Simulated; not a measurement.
Runs of the program on LiHPd. Symmetry: P4/mmm, No. 123, tetragonal system. The conventional cell has a = 2.779 Å, b = 2.779 Å, c = 3.904 Å, α = 90.00°, β = 90.00°, γ = 90.00°. Pd (site symmetry 4/mmm) is surrounded by 4 H at 1.97 Å. Around Li (site symmetry 4/mmm) lie 2 H at 1.95 Å. H (site symmetry 4/mmm) has 2 Li at 1.95 Å and 4 Pd at 1.97 Å as nearest neighbours. The cell comes from a database or a generator and needn't be the stable form of this composition.

```tsv
level	k mesh	smearing	screening (1/Å)	share of exact exchange	mesh quality	gap on the mesh (eV)	pressure (GPa)
HSE06 form with a typed share of exact exchange	5 × 5 × 4	fermi-dirac 0.05 eV	0.4	0.25	coarse	none	-
HSE06 form with a typed share of exact exchange	5 × 5 × 4	fermi-dirac 0.05 eV	0.6	0.25	coarse	none	-
HSE06 form with a typed share of exact exchange	5 × 5 × 4	fermi-dirac 0.05 eV	0.15	0.25	coarse	none	-
HSE06 form with a typed share of exact exchange	5 × 5 × 4	fermi-dirac 0.05 eV	0.3	0.25	coarse	none	-
HSE06 form with a typed share of exact exchange	5 × 5 × 4	fermi-dirac 0.05 eV	0.2	0.25	coarse	none	-
HSE06 form with a typed share of exact exchange	5 × 5 × 4	fermi-dirac 0.05 eV	0.1	0.25	coarse	none	-
PBEsol	10 × 10 × 7	gaussian 0.1 eV	-	-	not flagged	none	(a)
LDA	10 × 10 × 7	gaussian 0.02 eV	-	-	not flagged	none	-5.3
```

Alike in all rows: task single point; potentials or basis built-in PAW; no spin polarisation; cell as given; cutoff (eV) 420.

Q: Fill in the values left out.

A: (a) -1.9.

Caveats: some runs use coarse meshes; the PAW data sets come from PBE, with cores solved anew for the run's functional, which leaves a small shift of forces and pressure.

A k mesh can miss the band edges, and the runs leave out spin-orbit coupling on Pd.

A gap of «none» marks a metal or a gap under the smearing width.

Not every run made on this cell is shown here.

Run times: 8 timed runs behind this (inputs of 3 atoms) took 1.2 to 19 s of wall time each (median 15 s), on 2 threads of Arm Neoverse V1 or Intel Xeon at 2.7 GHz. For example: LDA single point, 1.2 s; PBEsol single point, 1.3 s. Launch command: `dft run input.yaml --threads 2 --pin off --max-ram 5632MiB --backend cpu --events-out ev --progress --plain --runs-dir out`. This isn't a like-for-like benchmark. The hosts were shared, and the program was a development build.
